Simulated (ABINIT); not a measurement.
# TaN (Fm-3m) in ABINIT: settings compared

The runs below take TaN through band structure, with LDA, RPBE.

Program: ABINIT 10.8.3 (patched build). These are calculated values, not measurements. Logs are shortened: lines on timing, memory, paths and dates and some standing lists are left out, and cuts for length are marked. The log counts tension as positive stress, the text compression.

## Step 1: The crystal as given

It takes space group Fm-3m (No. 225, cubic). Conventional cell: a = 4.423 Å, b = 4.423 Å, c = 4.423 Å, α = 90.00°, β = 90.00°, γ = 90.00°. Around Ta (site symmetry m-3m) lie 6 N at 2.21 Å. N (site symmetry m-3m) is surrounded by 6 Ta at 2.21 Å.

The cell comes from a database or a generator and needn't be the stable form of this composition.

## Step 2: Band structure, LDA, spin-orbit coupling, no magnetisation

Input file run.abi:

```
# Datasets: ground state, then fixed potential
ndtset 2

# Pseudopotentials
pp_dirpath "./"
pseudos "Ta.LDA_PW-JTH.xml, N.LDA_PW-JTH.xml"

# Structure
acell 3.1272829774 3.1272829774 3.1272829774 Angstrom
rprim
     0.0000000000     0.7071067812     0.7071067812
     0.7071067812     0.0000000000     0.7071067812
     0.7071067812     0.7071067812     0.0000000000
ntypat 2
znucl 73 7
natom 2
typat 1 2
xred
     0.5000000000     0.5000000000     0.5000000000
     0.0000000000     0.0000000000     0.0000000000

# Plane-wave basis
ecut 680.284656 eV
pawecutdg 47.0

# Exchange and correlation
ixc 7

# Bands and occupations
occopt 3
tsmear 0.05 eV

# Spin
nspinor 2
nspden 1
pawspnorb 1

# SCF cycle
nstep 100

# Output
iomode 3
prtwf 0
prteig 0
prtebands 0
enunit 1
prtden1 1

# Dataset 1
kptopt1 4
ngkpt1 10 10 10
nshiftk1 1
shiftk1 0.0 0.0 0.0
nband1 26
tolvrs1 1.0e-9

# Dataset 2: bands along G-X-W-K-G-L-U-W-L-K
iscf2 -2
getden2 1
nband2 34
nbdbuf2 2
tolwfr2 1.0e-12
kptopt2 -9
ndivsm2 5
prteig2 1
prtvol2 -3
kptbounds2
     0.0000000000     0.0000000000     0.0000000000
     0.5000000000     0.0000000000     0.5000000000
     0.5000000000     0.2500000000     0.7500000000
     0.3750000000     0.3750000000     0.7500000000
     0.0000000000     0.0000000000     0.0000000000
     0.5000000000     0.5000000000     0.5000000000
     0.6250000000     0.2500000000     0.6250000000
     0.5000000000     0.2500000000     0.7500000000
     0.5000000000     0.5000000000     0.5000000000
     0.3750000000     0.3750000000     0.7500000000
```

Potentials or basis: JTH PAW LDA v2.0.

Run with:

```console
$ abinit run.abi > log 2>&1
```

run.abo:

```text
.Version 10.8.3 of ABINIT
 DATASET    1 : space group F4 3 2 (#209); Bravais cF (face-center cubic)
================================================================================
 Values of the parameters that define the memory need for DATASET  1.
     intxc =       0    ionmov =       0      iscf =      17    lmnmax =      18
     lnmax =       6     mgfft =      30  mpssoang =       3    mqgrid =    3001
     natom =       2  nloc_mem =       2    nspden =       1   nspinor =       2
    nsppol =       1      nsym =      24    n1xccc =       1    ntypat =       2
    occopt =       3   xclevel =       1
       mpw =         893          nfft =       27000          nkpt =          55
 PAW method is used; the additional fine FFT grid is defined by:
   mgfftf=        40    nfftf =     64000
================================================================================
================================================================================

 DATASET    2 : space group F4 3 2 (#209); Bravais cF (face-center cubic)
================================================================================
 Values of the parameters that define the memory need for DATASET  2.
     intxc =       0    ionmov =       0      iscf =      -2    lmnmax =      18
     lnmax =       6     mgfft =      30  mpssoang =       3    mqgrid =    3001
     natom =       2  nloc_mem =       2    nspden =       1   nspinor =       2
    nsppol =       1      nsym =      24    n1xccc =       1    ntypat =       2
    occopt =       3   xclevel =       1
       mpw =         893          nfft =       27000          nkpt =          87
 PAW method is used; the additional fine FFT grid is defined by:
   mgfftf=        40    nfftf =     64000
================================================================================
================================================================================

--------------------------------------------------------------------------------
------------- Echo of variables that govern the present computation ------------
--------------------------------------------------------------------------------
 -outvars: echo values of preprocessed input variables --------
            acell      5.9097083455E+00  5.9097083455E+00  5.9097083455E+00 Bohr
              amu      1.80947900E+02  1.40067400E+01
             ecut      2.50000000E+01 Hartree
           enunit           1
           getden1          0
           getden2          1
             iscf1         17
             iscf2         -2
              ixc           7
           jdtset        1    2
           kptopt1          4
           kptopt2         -9
[... 1383 lines left out ...]
cartesian_forces: null
force_length_stats: {min: null, max: null, mean: null, }
...

 Integrated electronic density in atomic spheres:
 ------------------------------------------------
 Atom  Sphere_radius  Integrated_density
    1        2.41973         10.73726468
    2        1.20497          2.53277471

================================================================================

 ----iterations are completed or convergence reached----

 Mean square residual over all n,k,spin=   50.360E-14; max=  99.833E-14
 reduced coordinates (array xred) for    2 atoms
       0.500000000000      0.500000000000      0.500000000000
       0.000000000000      0.000000000000      0.000000000000

 cartesian coordinates (angstrom) at end:
    1      2.21132300005087     2.21132300005087     2.21132300005087
    2      0.00000000000000     0.00000000000000     0.00000000000000
 length scales=  5.909708345499  5.909708345499  5.909708345499 bohr
              =  3.127282977400  3.127282977400  3.127282977400 angstroms
 Eigenvalues (   eV  ) for nkpt=  87  k points:
 kpt#   1, nband= 34, wtk=  1.00000, kpt=  0.0000  0.0000  0.0000 (reduced coord)
 -63.58062  -63.58062  -35.26732  -35.26732  -27.24091  -27.24091  -27.24091  -27.24091
 -12.50589  -12.50589    2.11733    2.11733    2.31438    2.31438    2.31438    2.31438
   3.72453    3.72453    3.72453    3.72453    4.10454    4.10454    5.99465    5.99465
   5.99465    5.99465    7.50704    7.50704   15.43883   15.43883   29.68295   29.68295
  29.68295   29.68295
 kpt#   2, nband= 34, wtk=  1.00000, kpt=  0.0357  0.0000  0.0357 (reduced coord)
 -63.57974  -63.57974  -35.27059  -35.27059  -27.25154  -27.25154  -27.24519  -27.24519
 -12.46458  -12.46458    1.87961    1.87961    2.09442    2.09442    2.21561    2.21561
   3.71859    3.71859    3.90641    3.90641    4.21341    4.21341    6.01497    6.01497
   6.28488    6.28488    7.64986    7.64986   15.56542   15.56542   28.72611   28.72611
  29.35777   29.35778
 kpt#   3, nband= 34, wtk=  1.00000, kpt=  0.0714  0.0000  0.0714 (reduced coord)
 -63.57722  -63.57722  -35.28029  -35.28029  -27.28277  -27.28277  -27.25797  -27.25797
 -12.34471  -12.34471    1.14101    1.14101    1.83698    1.83698    2.00124    2.00124
   3.58735    3.58735    4.33231    4.33231    4.57676    4.57676    6.07653    6.07653
   6.77421    6.77421    8.19569    8.19569   15.93474   15.93474   27.43645   27.43645
[... 491 lines left out ...]
  11.71273   11.71273   14.61550   14.61550   15.97355   15.97355   18.35432   18.35432
  21.18400   21.18400
 kpt#  86, nband= 34, wtk=  1.00000, kpt=  0.3889  0.3889  0.7222 (reduced coord)
 -63.51439  -63.51439  -35.51101  -35.51101  -27.89845  -27.89845  -27.60937  -27.60937
 -10.51238  -10.51238   -1.94763   -1.94763   -0.75574   -0.75574   -0.24208   -0.24208
   4.21273    4.21273    8.00229    8.00229    8.34464    8.34464   10.40523   10.40523
  11.29410   11.29410   14.38792   14.38792   16.28410   16.28410   18.34510   18.34510
  21.69714   21.69714
 kpt#  87, nband= 34, wtk=  1.00000, kpt=  0.3750  0.3750  0.7500 (reduced coord)
 -63.51334  -63.51334  -35.51422  -35.51422  -27.89842  -27.89842  -27.62096  -27.62096
 -10.63249  -10.63249   -1.63428   -1.63428   -0.69546   -0.69546   -0.03541   -0.03541
   3.77796    3.77796    8.18240    8.18240    8.53317    8.53317   10.45079   10.45079
  10.84214   10.84214   14.05024   14.05024   16.19519   16.19519   18.76078   18.76078
  21.92417   21.92417

== END DATASET(S) ==============================================================
================================================================================

 -outvars: echo values of variables after computation  --------
            acell      5.9097083455E+00  5.9097083455E+00  5.9097083455E+00 Bohr
           etotal1    -6.9395250422E+01
            fcart1    -0.0000000000E+00 -0.0000000000E+00 -0.0000000000E+00
                      -0.0000000000E+00 -0.0000000000E+00 -0.0000000000E+00
            rprim      0.0000000000E+00  7.0710678120E-01  7.0710678120E-01
                       7.0710678120E-01  0.0000000000E+00  7.0710678120E-01
                       7.0710678120E-01  7.0710678120E-01  0.0000000000E+00
           strten1     5.9839033790E-04  5.9839033790E-04  5.9839033790E-04
                       0.0000000000E+00  0.0000000000E+00  0.0000000000E+00
           xangst      2.2113230001E+00  2.2113230001E+00  2.2113230001E+00
                       0.0000000000E+00  0.0000000000E+00  0.0000000000E+00
             xred      5.0000000000E-01  5.0000000000E-01  5.0000000000E-01
                       0.0000000000E+00  0.0000000000E+00  0.0000000000E+00
 Calculation completed.
```

It took 5.8 min on 1 thread of Arm Neoverse V1, shared host; peak memory 0.16 GiB.

What came out:

- Free energy: -1888.3410 eV
- Band gap on the k mesh: none (metal or under the smearing width)
- Valence electrons inside the program's atomic spheres: Ta 10.74; N 2.53

Levels at the corners of the path, in eV from the Fermi level:
```
point  band 14  band 15  band 16  band 17  band 18  band 19  band 20  band 21  band 22  band 23
    Γ    -3.66    -3.66    -3.66    -2.25    -2.25    -2.25    -2.25    -1.87    -1.87     0.02
    X    -5.36    -4.64    -4.64    -4.33    -4.33     1.94     1.94     3.09     3.09     3.65
    W    -6.91    -6.37    -6.37    -0.27    -0.27    -0.13    -0.13     3.25     3.25     4.12
    K    -6.67    -6.01    -6.01    -2.20    -2.20     2.21     2.21     2.56     2.56     4.48
    Γ    -3.66    -3.66    -3.66    -2.25    -2.25    -2.25    -2.25    -1.87    -1.87     0.02
    L    -7.49    -7.40    -7.40     1.66     1.66     1.72     1.72     2.14     2.14     3.84
    U    -6.67    -6.01    -6.01    -2.20    -2.20     2.21     2.21     2.56     2.56     4.48
    W    -6.91    -6.37    -6.37    -0.27    -0.27    -0.13    -0.13     3.25     3.25     4.12
    L    -7.49    -7.40    -7.40     1.66     1.66     1.72     1.72     2.14     2.14     3.84
    K    -6.67    -6.01    -6.01    -2.20    -2.20     2.21     2.21     2.56     2.56     4.48
```

## Step 3: Band structure, RPBE, spin-orbit coupling, no magnetisation

Changes to run.abi since step 2:

```diff
@@ -5,10 +5,10 @@
 pp_dirpath "./"
-pseudos "Ta.LDA_PW-JTH.xml, N.LDA_PW-JTH.xml"
+pseudos "Ta.GGA_PBE-JTH.xml, N.GGA_PBE-JTH.xml"
 
 # Structure
-acell 3.1272829774 3.1272829774 3.1272829774 Angstrom
+acell 3*1.0 Angstrom
 rprim
-     0.0000000000     0.7071067812     0.7071067812
-     0.7071067812     0.0000000000     0.7071067812
-     0.7071067812     0.7071067812     0.0000000000
+     0.0000000000     2.2113230000     2.2113230000
+     2.2113230000     0.0000000000     2.2113230000
+     2.2113230000     2.2113230000     0.0000000000
 ntypat 2
@@ -22,3 +22,3 @@
 # Plane-wave basis
-ecut 680.284656 eV
+ecut 25.0
 pawecutdg 47.0
@@ -26,3 +26,3 @@
 # Exchange and correlation
-ixc 7
+ixc 15
 
@@ -30,3 +30,3 @@
 occopt 3
-tsmear 0.05 eV
+tsmear 0.00183747
```

Potentials or basis: JTH PAW PBE v2.0.

Run with:

```console
$ abinit run.abi > log 2>&1
```

Wall time 6 min (1 thread of Arm Neoverse V1, shared host); peak memory 0.17 GiB.

The run converged. Its results:

* Free energy: -1877.3024 eV
* Band gap on the k mesh: none (metal or under the smearing width)
* Valence electrons inside the program's atomic spheres: Ta 10.70; N 2.54

Levels at the corners of the path, in eV from the Fermi level:
```
point  band 16  band 17  band 18  band 19  band 20  band 21
    Γ    -3.73    -2.22    -2.22    -2.22    -2.22    -1.84
    X    -4.72    -4.41    -4.41     2.02     2.02     3.10
    W    -6.46    -0.28    -0.28    -0.13    -0.13     3.26
    K    -6.06    -2.21    -2.21     2.22     2.22     2.58
    Γ    -3.73    -2.22    -2.22    -2.22    -2.22    -1.84
    L    -7.42     1.68     1.68     1.75     1.75     2.16
    U    -6.06    -2.21    -2.21     2.22     2.22     2.58
    W    -6.46    -0.28    -0.28    -0.13    -0.13     3.26
    L    -7.42     1.68     1.68     1.75     1.75     2.16
    K    -6.06    -2.21    -2.21     2.22     2.22     2.58
```
